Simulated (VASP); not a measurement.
# Ba3V2O8 (R-3m) in VASP: single point with r2SCAN

Aim: the single point of Ba3V2O8 with r2SCAN.

Program: VASP 6.6.1. These are calculated values, not measurements. Logs are shortened: lines on timing, memory, paths and dates and some standing lists are left out, and cuts for length are marked.

## 1. Starting point

Symmetry: R-3m, No. 166, trigonal system. The conventional cell has a = 5.738 Å, b = 5.738 Å, c = 21.196 Å, α = 90.00°, β = 90.00°, γ = 120.00°. Ba (site symmetry -3m) has 6 O at 2.74 Å as nearest neighbours. Ba (site symmetry 3m) has 10 O at 2.60 to 2.93 Å as nearest neighbours. Around V (site symmetry 3m) lie 4 O at 1.69 to 1.70 Å. O (site symmetry 3m) is surrounded by 1 V at 1.69 Å. O (site symmetry m) is surrounded by 1 V at 1.70 Å.

## 2. Single point, r2SCAN

File POSCAR:

```
Ba3V2O8
1.0
    2.1093590000     -2.2509580000     -4.8377470000
    0.0000000000      3.0848300000     -4.8377470000
    5.6939730000      2.2509580000      4.8377470000
Ba V O
3 2 8
Direct
    0.0000000000      0.0000000000      0.0000000000
    0.2052500000      0.2052500000      0.6157500000
    0.7947500000      0.7947500000      0.3842500000
    0.4075800000      0.4075800000      0.2227400000
    0.5924200000      0.5924200000      0.7772600000
    0.3278000000      0.3278000000      0.9834000000
    0.6722000000      0.6722000000      0.0166000000
    0.2735000000      0.2735000000      0.3036000000
    0.7566000000      0.2735000000      0.3036000000
    0.2735000000      0.7566000000      0.3036000000
    0.7265000000      0.7265000000      0.6964000000
    0.7265000000      0.2434000000      0.6964000000
    0.2434000000      0.7265000000      0.6964000000
```

File INCAR.step1:

```
PREC = Accurate ; ENCUT = 520
ISMEAR = -5 ; SIGMA = 0.1
LREAL = False ; LASPH = True
NELM = 60 ; NBANDS = 64
GGA = PE ; ALGO = Normal
EDIFF = 1E-4 ; LWAVE = True
LCHARG = False
```

File INCAR.step2:

```
PREC = Accurate ; ENCUT = 520
EDIFF = 1E-6 ; ISMEAR = -5
SIGMA = 0.1 ; LREAL = False
LASPH = True ; NELM = 60
ALGO = Normal ; ISIF = 2
LWAVE = False ; LCHARG = True
METAGGA = R2SCAN ; LMIXTAU = True
LELF = True ; LVHAR = True
NBANDS = 64 ; ISTART = 1
```

File KPOINTS:

```
Automatic mesh
0
Gamma
  5 5 5
```

Potentials or basis: VASP PAW PBE potentials, release 64 (Ba_sv, V_sv, O).

Run with:

```bash
$ cat potpaw_PBE.64/Ba_sv/POTCAR potpaw_PBE.64/V_sv/POTCAR potpaw_PBE.64/O/POTCAR > POTCAR
$ cp INCAR.step1 INCAR
$ mpirun -np 1 vasp_std > vasp.out
$ cp INCAR.step2 INCAR
$ mpirun -np 1 vasp_std > vasp.out
```

OUTCAR:

```text
PREC = Accurate
   ENCUT = 520
   EDIFF = 1E-6
   ISMEAR = -5
   LREAL = False
   LASPH = True
   NELM = 60
   ISIF = 2
   METAGGA = R2SCAN
   ISTART = 1

 ion  position               nearest neighbor table
   1  0.000  0.000  0.000-   9 2.74  13 2.74  12 2.74  10 2.74   8 2.74  11 2.74   6 3.31   7 3.31
                             7 3.31   6 3.31   7 3.31   6 3.31   4 3.67   5 3.67   5 3.67   4 3.67
   2  0.205  0.205  0.616-   6 2.60   8 2.79  10 2.79   9 2.79  13 2.93  13 2.93  12 2.93  12 2.93
                            11 2.93  11 2.93   5 3.50   5 3.50   5 3.50   3 3.69   3 3.69   3 3.69
   3  0.795  0.795  0.384-   7 2.60  11 2.79  12 2.79  13 2.79   9 2.93   9 2.93  10 2.93  10 2.93
                             8 2.93   8 2.93   4 3.50   4 3.50   4 3.50   2 3.69   2 3.69   2 3.69
   4  0.408  0.408  0.223-   6 1.69   8 1.70  10 1.70   9 1.70   3 3.50   3 3.50   3 3.50   1 3.67
                             1 3.67   1 3.67
   5  0.592  0.592  0.777-   7 1.69  11 1.70  12 1.70  13 1.70   2 3.50   2 3.50   2 3.50   1 3.67
                             1 3.67   1 3.67
   6  0.328  0.328  0.983-   4 1.69   2 2.60   1 3.31   1 3.31   1 3.31
   7  0.672  0.672  0.017-   5 1.69   3 2.60   1 3.31   1 3.31   1 3.31
   8  0.273  0.273  0.304-   4 1.70   1 2.74   2 2.79   3 2.93   3 2.93
   9  0.757  0.273  0.304-   4 1.70   1 2.74   2 2.79   3 2.93   3 2.93
  10  0.273  0.757  0.304-   4 1.70   1 2.74   2 2.79   3 2.93   3 2.93
  11  0.727  0.727  0.696-   5 1.70   1 2.74   3 2.79   2 2.93   2 2.93
  12  0.727  0.243  0.696-   5 1.70   1 2.74   3 2.79   2 2.93   2 2.93
  13  0.243  0.727  0.696-   5 1.70   1 2.74   3 2.79   2 2.93   2 2.93

  LATTYP: Found a trigonal (rhomboedric) cell.
 ALAT       =     7.8033320000
 COS(alpha) =     0.7296850010

  Lattice vectors:

 A1 = (   7.8033320000,  -0.0000000000,   0.0000000000)
 A2 = (   5.6939730000,   5.3357880000,   0.0000000000)
 A3 = (   5.6939730000,   2.2509580000,   4.8377470000)

Analysis of symmetry for initial positions (statically):
=====================================================================
 Subroutine PRICEL returns:
 Original cell was already a primitive cell.

 Routine SETGRP: Setting up the symmetry group for a
 trigonal (rhombohedral) supercell.

 Subroutine GETGRP returns: Found 12 space group operations
 (whereof 12 operations were pure point group operations)
 out of a pool of 12 trial point group operations.

The static configuration has the point symmetry D_3d.

Analysis of symmetry for dynamics (positions and initial velocities):
=====================================================================
 Subroutine PRICEL returns:
 Original cell was already a primitive cell.

 Routine SETGRP: Setting up the symmetry group for a
 trigonal (rhombohedral) supercell.

 Subroutine GETGRP returns: Found 12 space group operations
 (whereof 12 operations were pure point group operations)
 out of a pool of 12 trial point group operations.

The dynamic configuration has the point symmetry D_3d.

 Subroutine INISYM returns: Found 12 space group operations
 (whereof 12 operations are pure point group operations),
 and found     1 'primitive' translations

----------------------------------------------------------------------------------------

                                     Primitive cell

  volume of cell :     201.4289

  direct lattice vectors                    reciprocal lattice vectors
     2.109359000 -2.250958000 -4.837747000     0.128150385 -0.136752965 -0.087201677
     0.000000000  3.084830000 -4.837747000     0.000000000  0.187413743 -0.087201845
     5.693973000  2.250958000  4.837747000     0.128150385  0.050660777  0.032304270

  length of vectors
     5.737595607  5.737592889  7.803328551     0.206707589  0.206707699  0.141536573

  position of ions in fractional coordinates (direct lattice)
     0.000000000  0.000000000  0.000000000
     0.205250000  0.205250000  0.615750000
     0.794750000  0.794750000  0.384250000
     0.407580000  0.407580000  0.222740000
     0.592420000  0.592420000  0.777260000
     0.327800000  0.327800000  0.983400000
     0.672200000  0.672200000  0.016600000
     0.273500000  0.273500000  0.303600000
     0.756600000  0.273500000  0.303600000
     0.273500000  0.756600000  0.303600000
     0.726500000  0.726500000  0.696400000
     0.726500000  0.243400000  0.696400000
     0.243400000  0.726500000  0.696400000

[... 30 lines left out ...]

  Length of vectors
     0.041341518  0.041341540  0.028307315

  Shift w.r.t. Gamma in fractional coordinates (k-lattice)
     0.000000000  0.000000000  0.000000000

 TETIRR: Found     65 inequivalent tetrahedra from      750

 Subroutine IBZKPT returns following result:
 ===========================================

 Found     19 irreducible k-points:

 Following reciprocal coordinates:
            Coordinates               Weight
  0.000000  0.000000  0.000000      1.000000
  0.200000 -0.000000  0.000000      6.000000
  0.400000  0.000000  0.000000      6.000000
  0.200000  0.200000  0.000000      6.000000
  0.400000  0.200000  0.000000     12.000000
 -0.400000  0.200000  0.000000     12.000000
[... 11 lines left out ...]
 -0.000000  0.000000  0.400000      2.000000
  0.200000 -0.000000  0.400000      6.000000
   k-points           NKPTS =     19   k-points in BZ     NKDIM =     19   number of bands    NBANDS=     64
   number of dos      NEDOS =    301   number of ions     NIONS =     13
   total plane-waves  NPLWV = 138240
   dimension x,y,z NGX =    48 NGY =   48 NGZ =   60
   dimension x,y,z NGXF=    96 NGYF=   96 NGZF=  120
   ions per type =               3   2   8
   NGX,Y,Z   is equivalent  to a cutoff of  13.91, 13.91, 12.78 a.u.
   NGXF,Y,Z  is equivalent  to a cutoff of  27.82, 27.82, 25.57 a.u.
 SYSTEM =  unknown system
   PREC   = accura    normal or accurate (medium, high low for compatibility)
   ISTART =      1    job   : 0-new  1-cont  2-samecut
   ICHARG =      0    charge: 1-file 2-atom 10-const
   ISPIN  =      1    spin polarized calculation?
   LNONCOLLINEAR =      F non collinear calculations
   LSORBIT =      F    spin-orbit coupling
   LASPH  =      T    aspherical Exc in radial PAW
   ENCUT  =  520.0 eV  38.22 Ry    6.18 a.u.  10.67 10.67 14.51*2*pi/ulx,y,z
   NELM   =     60;   NELMIN=  2; NELMDL=  0     # of ELM steps
   EDIFF  = 0.1E-05   stopping-criterion for ELM
   LREAL  =      F    real-space projection
   EDIFFG = 0.1E-04   stopping-criterion for IOM
   NSW    =      0    number of steps for IOM
   IBRION =     -1    ionic relax: 0-MD 1-quasi-New 2-CG
   NFREE  =      0    steps in history (QN), initial steepest desc. (CG)
   ISIF   =      2    stress and relaxation
   ISYM   =      2    0-nonsym 1-usesym 2-fastsym
   POTIM  = 0.5000    time-step for ionic-motion
   TEBEG  =    0.0;   TEEND  =   0.0 temperature during run
   PSTRESS=    0.0 pullay stress
   NELECT =     104.0000    total number of electrons
   NUPDOWN=      -1.0000    fix difference up-down
   EMIN   =  10.00;   EMAX   =-10.00  energy-range for DOS
   EFERMI =   0.00;   METHOD = LEGACY
   ISMEAR =    -5;   SIGMA  =   0.10  broadening in eV -4-tet -1-fermi 0-gaus
   EFERMI_NEDOS =   21; number of points for ismear=-14 and -15
   IALGO  =     38    algorithm
   IMIX   =      4    mixing-type and parameters
     AMIX     =   0.40;   BMIX     =  1.00
     AMIX_MAG =   1.60;   BMIX_MAG =  1.00
  volume/ion in A,a.u.               =      15.49       104.56
  Fermi-wavevector in a.u.,A,eV,Ry     =   1.313345  2.481861 23.468334  1.724874
  Thomas-Fermi vector in A             =   2.443674
   LORBIT       =      0    0 simple, 1 ext, 2 COOP (PROOUT), +10 PAW based schemes
   METAGGA = R2SCAN    functional components
   LHFCALC =     F    Hartree Fock is set to
   AEXX    =    0.0000 exact exchange contribution
   IVDW    =     0    specifies the selected vdW correction
   LEPSILON=     F    determine dielectric tensor
   LRPA    =     F    only Hartree local field effects (RPA)
 non-spin polarized calculation
 Fermi weights with tetrahedron method with Bloechl corrections
  energy-cutoff  :      520.00
  volume of cell :      201.43
 maximum number of plane-waves:      5468
 NGX is ok and might be reduce to    48
   NGX = 21   NGY = 21   NGZ = 29

 number of electron     103.9999990 magnetization

 Free energy of the ion-electron system (eV)
  ---------------------------------------------------
  ext. energy  EPLUGINS =         0.00000000
  ---------------------------------------------------
  free energy    TOTEN  =      -195.81926243 eV

  energy without entropy =     -195.81926243  energy(sigma->0) =     -195.81926243

 E-fermi :   1.2271     XC(G=0): -10.7288

 val. band max:        1.1579188443   @ k =  -0.0000   0.0000   0.4000
 cond. band min:       5.4915466365   @ k =   0.4000   0.0000   0.0000
 fundamental gap:      4.3336277922
 Fermi energy:         1.2271423190

 k-point     1 :       0.0000    0.0000    0.0000
  band No.  band energies     occupation
      1     -64.3998      2.00000
      2     -64.3996      2.00000
      3     -37.2969      2.00000
      4     -37.2969      2.00000
      5     -37.2967      2.00000
      6     -37.2966      2.00000
[... 1262 lines left out ...]
     63       8.2531      0.00000
     64       8.3994      0.00000

------------------------ aborting loop because EDIFF is reached ----------------------------------------

  FORCE on cell =-STRESS in cart. coord.  units (eV):
  Direction    XX          YY          ZZ          XY          YZ          ZX
  --------------------------------------------------------------------------------------
  -------------------------------------------------------------------------------------
  Total        6.6890558      6.3055951      6.2634389      0.1796665      0.0452936      0.1145657
  in kB       53.2051406     50.1550725     49.8197590      1.4290776      0.3602683      0.9112624
  external PRESSURE =      51.0599907 kB  Pullay stress =       0.0000000 kB

 VOLUME and BASIS-vectors are now :
 -----------------------------------------------------------------------------
  energy-cutoff  :      520.00
  volume of cell :      201.43
      direct lattice vectors                 reciprocal lattice vectors
     2.109359000 -2.250958000 -4.837747000     0.128150385 -0.136752965 -0.087201677
     0.000000000  3.084830000 -4.837747000     0.000000000  0.187413743 -0.087201845
     5.693973000  2.250958000  4.837747000     0.128150385  0.050660777  0.032304270

 POSITION                                       TOTAL-FORCE (eV/Angst)
 -----------------------------------------------------------------------------------
      0.00000      0.00000      0.00000        -0.000000     -0.000000     -0.000000
      3.93901      1.55718      0.99295        -0.040039     -0.015828     -0.010093
      3.86432      1.52765     -5.83069         0.040039      0.015828      0.010093
      2.12801      0.84125     -2.86598        -0.226120     -0.089390     -0.057000
      5.67532      2.24358     -1.97177         0.226120      0.089390      0.057000
      6.29090      2.48694      1.58581        -0.403474     -0.159502     -0.101708
      1.51243      0.59789     -6.42356         0.403474      0.159502      0.101708
      2.30560      0.91145     -1.17751         0.109931      0.043459      0.650759
      3.32463     -0.17598     -3.51462         0.496196     -0.368736     -0.235127
      2.30560      2.40174     -3.51462         0.109931      0.608351     -0.235127
      5.49773      2.17338     -3.66024        -0.109931     -0.043459     -0.650759
      5.49773      0.68309     -1.32312        -0.109931     -0.608351      0.235127
      4.47870      3.26081     -1.32312        -0.496196      0.368736      0.235127
 -----------------------------------------------------------------------------------
    total drift:                                0.000000      0.000000      0.000000

  FREE ENERGIE OF THE ION-ELECTRON SYSTEM (eV)
  ---------------------------------------------------
  free  energy   TOTEN  =      -195.8192624343 eV

  energy  without entropy=     -195.8192624343  energy(sigma->0) =     -195.81926243
```

Wall time 14 min (1 thread of Intel Xeon Platinum 8488C (Sapphire Rapids), shared host); peak memory 0.49 GiB.

What came out:

```
Free energy            : -195.8193 eV
Pressure               : 5.1 GPa
Largest force          : 0.661 eV/Å
Band gap on the k mesh : 4.33 eV, indirect (least direct gap 4.48 eV)
```

Forces on the atoms (eV/Å):
```
Ba   0.000  0.000  0.000
Ba  -0.040 -0.016 -0.010
Ba   0.040  0.016  0.010
V   -0.226 -0.089 -0.057
V    0.226  0.089  0.057
O   -0.403 -0.160 -0.102
O    0.403  0.160  0.102
O    0.110  0.043  0.651
O    0.496 -0.369 -0.235
O    0.110  0.608 -0.235
O   -0.110 -0.043 -0.651
O   -0.110 -0.608  0.235
O   -0.496  0.369  0.235
```

Levels at points of the mesh, in eV from the valence-band top:
```
           k point  band 48  band 49  band 50  band 51  band 52  band 53  band 54  band 55  band 56  band 57
(0.00, 0.00, 0.00)    -0.37    -0.37    -0.27    -0.27    -0.17     4.54     4.54     4.64     4.64     6.00
```

Caveat: the PAW data sets were made with another functional, which shifts forces and pressure a little; spin-orbit coupling is left out, which moves the levels of the heavy elements; an odd mesh through Γ misses points on the zone boundary, where band edges often lie.
